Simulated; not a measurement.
**Sn: the effect of functional**

Sn:

```
CELL_PARAMETERS angstrom
-1.76040 1.81037 2.38420
1.76040 -1.81037 2.38420
1.76040 1.81037 -2.38420
ATOMIC_POSITIONS crystal
Sn 0.00000 0.00000 0.00000
```

This isn't the form of Sn at room conditions, which is tetragonal (white tin).

The cell isn't the ideal one: volume scaled by 1.06.

Alike in all runs:

- Program: an electronic-structure code
- Task: single point
- Potentials or basis: all-electron LAPW, scalar-relativistic
- Cutoff: 147 eV (chosen from the basis error)
- Basis error allowed: 0.001 eV/atom
- k mesh: 11 × 11 × 11
- Occupations: fermi-dirac, width 0.05 eV
- Spin: no spin polarisation

```tsv
functional	pressure (GPa)
LDA	-6.6
PBEsol	?
r2SCAN	-4.3
```

**Question.** What does the run with functional PBEsol give?

**Answer.** Pressure -5.5 GPa.

Run times: 3 timed runs behind this needed 27 to 32 s of wall time each, on one thread of Intel Xeon at 2.5 GHz (Skylake/Cascade Lake). The hosts were shared, so the times are rough. The program was a development build.
